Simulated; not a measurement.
**NaIn: single points about a listed cell**

A set of self-consistent runs on NaIn under moves of single atoms, distortions along a subgroup's directions, swapped elements, distortions that keep the symmetry, to map its energy surface near the listed cell.

Method: DFT PBEsol, scalar-relativistic, plane waves, PAW.

## Step 1: The starting structure

Symmetry: Fd-3m, No. 227, cubic system. Conventional cell: a = 7.332 Å, b = 7.332 Å, c = 7.332 Å, α = 90.00°, β = 90.00°, γ = 90.00°. Na (site symmetry -43m) has 4 In at 3.17 Å and 4 Na at 3.17 Å as nearest neighbours. In (site symmetry -43m) is surrounded by 4 Na at 3.17 Å and 4 In at 3.17 Å.

Coordinates:

```
CELL_PARAMETERS angstrom
0.00000 3.66600 3.66600
3.66600 0.00000 3.66600
3.66600 3.66600 0.00000
ATOMIC_POSITIONS crystal
Na 0.00000 0.00000 0.00000
Na 0.25000 0.25000 0.25000
In 0.50000 0.50000 0.50000
In 0.75000 0.75000 0.75000
```

The structure comes from the Crystallography Open Database.

## Step 2: Strain and moves within the space group

Against the listed cell: strain xx, yy, zz, yz, xz, xy = -3.7, -3.7, -3.7, +0.0, +0.0, +0.0 %.

input.yaml reads:

```yaml
crystal:
  lattice:
    - [0.0, 3.53094456, 3.53094456]
    - [3.53094456, 0.0, 3.53094456]
    - [3.53094456, 3.53094456, 0.0]
  atoms:
    - { symbol: Na, position: [0.0, 0.0, 0.0] }
    - { symbol: Na, position: [0.25, 0.25, 0.25] }
    - { symbol: In, position: [0.5, 0.5, 0.5] }
    - { symbol: In, position: [0.75, 0.75, 0.75] }
basis:
  ecutwfc: 420
kpoints:
  mp_grid: { grid: [10, 10, 10] }
hamiltonian:
  xc: pbesol
scf:
  occupations: { method: gaussian, width: 0.1 }
output:
  forces: true
  stress: true
  eigenvalues: true
```

The program printed, shortened:

```text
Warning: RAYON_NUM_THREADS=1 ignored (pool sized by the plan → 1); use --threads N
[...]
Pseudopotentials: kind: paw
Pseudopotential: Na, paw, valence charge 9, recommended cutoff 420 eV (normal), Na.paw
Pseudopotential: In, paw, valence charge 13, recommended cutoff 420 eV (normal), In.paw
Functional definition: PBEsol
[...]
Crystal: 4 atoms, lattice volume = 88.045 Å³
Basis set: ecut = 420 eV, 1759 PW (Γ), exchange–correlation on 72×72×72 points (8 copies of the dense FFT grid, shifted against one another)
Bands: 27, of which v1, the nominal top of the filled ones, is band 22 counted from 1 (21 counted from 0)
Symmetry: 48 space group operations
Space group: Fd-3m (ITA 227), of the structure as read, at distance tolerance 4.4e-5 Å
k-points: 47 of 1000
[...]
SCF iter   1: F=—  HF=-14003.094661 eV  |F-HF|=—  |Δ(HF+E_count)|=         —  Δρ=3.94e-3  dr2=8.16e-3  ethr=1.77e-3  ⟨swp⟩=5.7  Hψ=5338  notcnv=0
[...]
SCF iter   7: F=-14003.088799 eV  HF=-14003.088799 eV  |F-HF|=1.14e-8  |Δ(HF+E_count)|=   7.09e-8  Δρ=5.72e-6  dr2=1.62e-8  ethr=2.27e-10  ⟨swp⟩=7.8  Hψ=5491  notcnv=0
[...]
SCF converged after 7 iterations
Free energy (F): -14003.088799 eV
[...]
E sigma→0 (E₀):  -14003.086611 eV
Entropy (-TS):   -0.004376 eV (-1.094 meV/atom)
Fermi energy:    8.650130 eV
[...]
--- Forces (eV/Å), atoms counted from 1 ---
  atom   1  Na     0.00000000     0.00000000    -0.00000000
  atom   2  Na     0.00000000    -0.00000000    -0.00000000
  atom   3  In    -0.00000000     0.00000000    -0.00000000
  atom   4  In    -0.00000000    -0.00000000     0.00000000
[...]
--- Stress (GPa, compression-positive) ---
        3.528897      -0.000000      -0.000000
       -0.000000       3.528897       0.000000
       -0.000000      -0.000000       3.528897
  P = ⅓ Tr σ = 3.5289 GPa (35.289 kbar)
--- Band table (eV; the first three rows and the last of 47) ---
  k-point 0: bands = ["-44.1088", "-44.0901", "-16.2333", "-16.2333", "-16.2333", "-16.1678", "-16.1678", "-16.1678", "-6.1718", "-6.1718", "-6.1718", "-6.1418", "-6.1418", "-5.8598", "-5.8598", "-5.8598", "-5.8225", "-5.8225", "-0.0653", "8.5431", "9.2154", "9.2154", "9.2154", "10.0855", [...]
[...]
```

Wall time 5.4 s (1 thread of an x86-64 CPU, shared host); peak memory 0.45 GiB.

## Step 3: One element swapped: Na → Li, probe on a coarse mesh

What differs from the listed cell: Li takes all sites of Na, and lengths are scaled by 0.926 as a first guess of the size; strain xx, yy, zz, yz, xz, xy = -0.1, -0.1, -0.1, +0.0, +0.0, +0.0 %.

input.yaml reads:

```yaml
crystal:
  lattice:
    - [0.0, 3.3905132881, 3.3905132881]
    - [3.3905132881, 0.0, 3.3905132881]
    - [3.3905132881, 3.3905132881, 0.0]
  atoms:
    - { symbol: Li, position: [0.0, 0.0, 0.0] }
    - { symbol: Li, position: [0.25, 0.25, 0.25] }
    - { symbol: In, position: [0.5, 0.5, 0.5] }
    - { symbol: In, position: [0.75, 0.75, 0.75] }
basis:
  ecutwfc: 420
kpoints:
  mp_grid: { grid: [6, 6, 6] }
hamiltonian:
  xc: pbesol
scf:
  occupations: { method: gaussian, width: 0.1 }
output:
  forces: true
  stress: true
  eigenvalues: true
```

The program printed, shortened:

```text
[...]
SCF converged after 7 iterations
Free energy (F): -11457.957194 eV
[...]
E sigma→0 (E₀):  -11457.952238 eV
Entropy (-TS):   -0.009912 eV (-2.478 meV/atom)
Fermi energy:    8.412378 eV
[...]
--- Forces (eV/Å), atoms counted from 1 ---
  atom   1  Li    -0.00000000     0.00000000     0.00000000
  atom   2  Li    -0.00000000     0.00000000     0.00000000
  atom   3  In     0.00000000    -0.00000000     0.00000000
  atom   4  In     0.00000000     0.00000000     0.00000000
[...]
--- Stress (GPa, compression-positive) ---
       -0.280956      -0.000000      -0.000000
       -0.000000      -0.280956       0.000000
       -0.000000      -0.000000      -0.280956
  P = ⅓ Tr σ = -0.2810 GPa (-2.810 kbar)
--- Band table (eV; the first three rows and the last of 16) ---
  k-point 0: bands = ["-38.4722", "-38.4521", "-6.7883", "-6.7883", "-6.7883", "-6.7374", "-6.7374", "-6.3718", "-6.3718", "-6.3718", "-6.3066", "-6.3066", "-0.8974", "9.0289", "9.1031", "9.1031", "9.1031", "9.4803", "9.4803", "9.4803"]
[...]
```

It took 1.9 s on 1 thread of an x86-64 CPU, shared host; peak memory 0.4 GiB.

## Step 4: Substitution of an element: Na → Li

Edit input.yaml of step 3 so:

```diff
@@ -13,3 +13,3 @@
 kpoints:
-  mp_grid: { grid: [6, 6, 6] }
+  mp_grid: { grid: [12, 12, 12] }
 hamiltonian:
@@ -22 +22,2 @@
   eigenvalues: true
+  populations: true
```

The program printed, shortened:

```text
Warning: RAYON_NUM_THREADS=1 ignored (pool sized by the plan → 1); use --threads N
[...]
[... 1 set-up line as earlier in the session ...]
Pseudopotential: Li, paw, valence charge 3, recommended cutoff 420 eV (normal), Li.paw
[... 2 set-up lines as earlier in the session ...]
[...]
Crystal: 4 atoms, lattice volume = 77.952 Å³
Basis set: ecut = 420 eV, 1471 PW (Γ), exchange–correlation on 72×72×72 points (8 copies of the dense FFT grid, shifted against one another)
Bands: 20, of which v1, the nominal top of the filled ones, is band 16 counted from 1 (15 counted from 0)
[... 1 set-up line as earlier in the session ...]
Space group: Fd-3m (ITA 227), of the structure as read, at distance tolerance 4.3e-5 Å
k-points: 72 of 1728
[...]
SCF iter   1: F=—  HF=-11458.027127 eV  |F-HF|=—  |Δ(HF+E_count)|=         —  Δρ=3.53e-3  dr2=5.33e-3  ethr=1.77e-3  ⟨swp⟩=5.4  Hψ=6870  notcnv=0
[...]
Entropy (-TS):   -0.003719 eV (-0.930 meV/atom)
Fermi energy:    8.460011 eV
[...]
--- Forces (eV/Å), atoms counted from 1 ---
  atom   1  Li    -0.00000000     0.00000000     0.00000000
  atom   2  Li    -0.00000000     0.00000000     0.00000000
  atom   3  In    -0.00000000    -0.00000000    -0.00000000
  atom   4  In    -0.00000000    -0.00000000    -0.00000000
[...]
--- Stress (GPa, compression-positive) ---
       -0.039704       0.000000      -0.000000
        0.000000      -0.039704       0.000000
       -0.000000       0.000000      -0.039704
  P = ⅓ Tr σ = -0.0397 GPa (-0.397 kbar)
--- Band table (eV; the first three rows and the last of 72) ---
  k-point 0: bands = ["-38.4512", "-38.4310", "-6.7875", "-6.7875", "-6.7875", "-6.7363", "-6.7363", "-6.3706", "-6.3706", "-6.3706", "-6.3053", "-6.3053", "-0.8996", "9.0264", "9.1005", "9.1005", "9.1005", "9.4804", "9.4804", "9.4804"]
[...]
--- Löwdin populations: 4 sites ---
  site symbol       q [e]
     0     Li      2.2749
     1     Li      2.2749
     2     In     13.6569
     3     In     13.6569
  spilling = 0.004263 (of n_electrons = 32.000000)
```

Wall time 5.3 s (1 thread of an x86-64 CPU, shared host); peak memory 0.45 GiB.

By site:

```
atom  Löwdin electrons
 Li1              2.27
 Li2              2.27
 In3             13.66
 In4             13.66
```

## Step 5: A distortion of lower symmetry

Against the listed cell: strain xx, yy, zz, yz, xz, xy = -1.6, -2.0, -1.2, +1.0, +0.0, +0.0 %; atoms moved by 0.10 Å root mean square, at most 0.17 Å.

input.yaml reads:

```yaml
crystal:
  lattice:
    - [0.0, 3.62868012, 3.65932788]
    - [3.60628086, 0.03666, 3.62266788]
    - [3.60628086, 3.59202012, 0.03666]
  atoms:
    - { symbol: Na, position: [-0.0131498981, 0.0131498981, 0.0131498981] }
    - { symbol: Na, position: [0.2422926328, 0.2577073672, 0.2577073672] }
    - { symbol: In, position: [0.5225578559, 0.4774421441, 0.4774421441] }
    - { symbol: In, position: [0.7482994095, 0.7517005905, 0.7517005905] }
basis:
  ecutwfc: 420
kpoints:
  mp_grid: { grid: [10, 10, 10] }
hamiltonian:
  xc: pbesol
scf:
  occupations: { method: gaussian, width: 0.1 }
output:
  forces: true
  stress: true
  eigenvalues: true
```

The program printed, shortened:

```text
Warning: RAYON_NUM_THREADS=1 ignored (pool sized by the plan → 1); use --threads N
[...]
[... 4 set-up lines as earlier in the session ...]
[...]
Crystal: 4 atoms, lattice volume = 93.845 Å³
Basis set: ecut = 420 eV, 1837 PW (Γ), exchange–correlation on 72×72×72 points (8 copies of the dense FFT grid, shifted against one another)
Bands: 27, of which v1, the nominal top of the filled ones, is band 22 counted from 1 (21 counted from 0)
Symmetry: 2 space group operations
Space group: C2 (ITA 5), of the structure as read, at distance tolerance 4.5e-5 Å
k-points: 282 of 1000 (time reversal used)
[...]
SCF converged after 7 iterations
Free energy (F): -14003.102706 eV
[...]
E sigma→0 (E₀):  -14003.100789 eV
Entropy (-TS):   -0.003834 eV (-0.959 meV/atom)
Fermi energy:    7.896733 eV
[...]
--- Forces (eV/Å), atoms counted from 1 ---
  atom   1  Na    -0.22001735     0.00000000    -0.00000000
  atom   2  Na    -0.21029084    -0.00000000    -0.00000000
  atom   3  In     0.63447808    -0.00000000     0.00000000
  atom   4  In    -0.20417346     0.00000000    -0.00000000
[...]
--- Stress (GPa, compression-positive) ---
        1.591015       0.000000      -0.000000
        0.000000       1.622580      -0.181944
       -0.000000      -0.181944       1.507507
  P = ⅓ Tr σ = 1.5737 GPa (15.737 kbar)
--- Band table (eV; the first three rows and the last of 282) ---
  k-point 0: bands = ["-44.8056", "-44.7911", "-16.9282", "-16.9229", "-16.9180", "-16.8704", "-16.8685", "-16.8658", "-6.8728", "-6.8490", "-6.8108", "-6.8027", "-6.7894", "-6.5915", "-6.5542", "-6.5361", "-6.5349", "-6.5253", "-0.4782", "7.4727", "8.1712", "8.4976", "8.7719", "8.9576", [...]
[...]
```

Run time: 33 s. Hardware: 1 thread of an x86-64 CPU, shared host; peak memory 0.8 GiB.

Sizes of the forces (eV/Å): Na1 0.22, Na2 0.21, In3 0.63, In4 0.20.

## Step 6: Strain and moves within the space group

The change: strain xx, yy, zz, yz, xz, xy = +0.2, +0.2, +0.2, +0.0, +0.0, +0.0 %.

input.yaml reads:

```yaml
crystal:
  lattice:
    - [0.0, 3.6740652, 3.6740652]
    - [3.6740652, 0.0, 3.6740652]
    - [3.6740652, 3.6740652, 0.0]
  atoms:
    - { symbol: Na, position: [0.0, 0.0, 0.0] }
    - { symbol: Na, position: [0.25, 0.25, 0.25] }
    - { symbol: In, position: [0.5, 0.5, 0.5] }
    - { symbol: In, position: [0.75, 0.75, 0.75] }
basis:
  ecutwfc: 420
kpoints:
  mp_grid: { grid: [10, 10, 10] }
hamiltonian:
  xc: pbesol
scf:
  occupations: { method: gaussian, width: 0.1 }
output:
  forces: true
  stress: true
  eigenvalues: true
  populations: true
```

The program printed, shortened:

```text
Warning: RAYON_NUM_THREADS=1 ignored (pool sized by the plan → 1); use --threads N
[...]
[... 4 set-up lines as earlier in the session ...]
[...]
Crystal: 4 atoms, lattice volume = 99.191 Å³
Basis set: ecut = 420 eV, 1917 PW (Γ), exchange–correlation on 72×72×72 points (8 copies of the dense FFT grid, shifted against one another)
Bands: 27, of which v1, the nominal top of the filled ones, is band 22 counted from 1 (21 counted from 0)
[... 1 set-up line as earlier in the session ...]
Space group: Fd-3m (ITA 227), of the structure as read, at distance tolerance 4.6e-5 Å
k-points: 47 of 1000
[...]
SCF iter   1: F=—  HF=-14003.189117 eV  |F-HF|=—  |Δ(HF+E_count)|=         —  Δρ=3.39e-3  dr2=6.28e-3  ethr=1.77e-3  ⟨swp⟩=5.9  Hψ=5394  notcnv=0
[...]
Fermi energy:    7.298163 eV
[...]
--- Forces (eV/Å), atoms counted from 1 ---
  atom   1  Na    -0.00000000    -0.00000000    -0.00000000
  atom   2  Na    -0.00000000    -0.00000000    -0.00000000
  atom   3  In    -0.00000000     0.00000000     0.00000000
  atom   4  In     0.00000000    -0.00000000     0.00000000
[...]
--- Stress (GPa, compression-positive) ---
       -0.373927       0.000000      -0.000000
        0.000000      -0.373927      -0.000000
       -0.000000      -0.000000      -0.373927
  P = ⅓ Tr σ = -0.3739 GPa (-3.739 kbar)
--- Band table (eV; the first three rows and the last of 47) ---
  k-point 0: bands = ["-45.3856", "-45.3743", "-17.4964", "-17.4964", "-17.4964", "-17.4504", "-17.4504", "-17.4504", "-7.3487", "-7.3487", "-7.3487", "-7.3222", "-7.3222", "-7.1154", "-7.1154", "-7.1154", "-7.0941", "-7.0941", "-0.7783", "6.5946", "7.8838", "7.8838", "7.8838", "8.7110", [...]
--- Löwdin populations: 4 sites ---
  site symbol       q [e]
     0     Na      8.3086
     1     Na      8.3086
     2     In     13.6639
     3     In     13.6639
  spilling = 0.001253 (of n_electrons = 44.000000)
```

Run time: 5.7 s. Hardware: 1 thread of an x86-64 CPU, shared host; peak memory 0.45 GiB.

Site by site:

```
atom  Löwdin electrons
 Na1              8.31
 Na2              8.31
 In3             13.66
 In4             13.66
```

## Step 7: A single atom displaced

What differs from the listed cell: atom 2 (Na) moved by 0.05 Å.

input.yaml reads:

```yaml
crystal:
  lattice:
    - [0.0, 3.666, 3.666]
    - [3.666, 0.0, 3.666]
    - [3.666, 3.666, 0.0]
  atoms:
    - { symbol: Na, position: [0.0, 0.0, 0.0] }
    - { symbol: Na, position: [0.2602373159, 0.2492662302, 0.2449372613] }
    - { symbol: In, position: [0.5, 0.5, 0.5] }
    - { symbol: In, position: [0.75, 0.75, 0.75] }
basis:
  ecutwfc: 420
kpoints:
  mp_grid: { grid: [10, 10, 10] }
hamiltonian:
  xc: pbesol
scf:
  occupations: { method: gaussian, width: 0.1 }
output:
  forces: true
  stress: true
  eigenvalues: true
```

The program printed, shortened:

```text
Warning: RAYON_NUM_THREADS=1 ignored (pool sized by the plan → 1); use --threads N
[...]
[... 4 set-up lines as earlier in the session ...]
[...]
Crystal: 4 atoms, lattice volume = 98.539 Å³
Basis set: ecut = 420 eV, 1917 PW (Γ), exchange–correlation on 72×72×72 points (8 copies of the dense FFT grid, shifted against one another)
Bands: 27, of which v1, the nominal top of the filled ones, is band 22 counted from 1 (21 counted from 0)
Symmetry: 1 space group operations
Space group: P1 (ITA 1), of the structure as read, at distance tolerance 4.6e-5 Å
k-points: 504 of 1000 (time reversal used)
[...]
SCF converged after 7 iterations
Free energy (F): -14003.183390 eV
[...]
E sigma→0 (E₀):  -14003.180991 eV
Entropy (-TS):   -0.004799 eV (-1.200 meV/atom)
Fermi energy:    7.368495 eV
[...]
--- Forces (eV/Å), atoms counted from 1 ---
  atom   1  Na    -0.01414573     0.01282109     0.02230611
  atom   2  Na     0.03752543    -0.03330471    -0.06237542
  atom   3  In    -0.01839632     0.01601876     0.03195134
  atom   4  In    -0.00498203     0.00446345     0.00811589
[...]
--- Stress (GPa, compression-positive) ---
       -0.203148       0.012602       0.003620
        0.012602      -0.203007      -0.005110
        0.003620      -0.005110      -0.204310
  P = ⅓ Tr σ = -0.2035 GPa (-2.035 kbar)
--- Band table (eV; the first three rows and the last of 504) ---
  k-point 0: bands = ["-45.3183", "-45.3067", "-17.4355", "-17.4281", "-17.4262", "-17.3840", "-17.3834", "-17.3811", "-7.2869", "-7.2867", "-7.2857", "-7.2598", "-7.2598", "-7.0499", "-7.0495", "-7.0483", "-7.0273", "-7.0273", "-0.7414", "6.6959", "7.9475", "7.9503", "7.9606", "8.7776", [...]
[...]
```

Wall time 56 s (1 thread of an x86-64 CPU, shared host); peak memory 1.2 GiB.

Sizes of the forces (eV/Å): Na1 0.03, Na2 0.08, In3 0.04, In4 0.01.

## Step 8: Summary of results

```
step                                     case  energy (meV/atom)  pressure (GPa)  largest force (eV/Å)  gap on the mesh (eV)
                     listed cell, run earlier                  0            -0.2                  0.00                  0.00
   2  strain and moves within the space group              +24.0             3.5                  0.00                  0.00
   4      substitution of an element: Na → Li                n/a             0.0                  0.00                  0.00
   5           a distortion of lower symmetry              +20.5             1.6                  0.63                  0.00
   6  strain and moves within the space group               +0.3            -0.4                  0.00                  0.00
   7                  a single atom displaced               +0.5            -0.2                  0.08                  0.00
```

Energies are counted from the listed cell, with the smearing taken to zero. Other atoms or functionals have another zero of energy (n/a). A gap of 0.00 means a metal on the mesh.

In words: At the listed geometry the pressure is -0.2 GPa and the largest force 0.00 eV/Å: close to this functional's equilibrium. The lowest comparable point ties with the listed cell within 3 meV/atom. The costliest is step 2, at 24 meV/atom. Among the distorted cells of the listed formula and level the largest force, 0.63 eV/Å, acts on In3 in step 5. In these cells pressure follows the volume: 3.5 GPa in the smallest cell, -0.4 GPa in the largest. The distorted cells of the listed formula and level are metallic on the mesh.
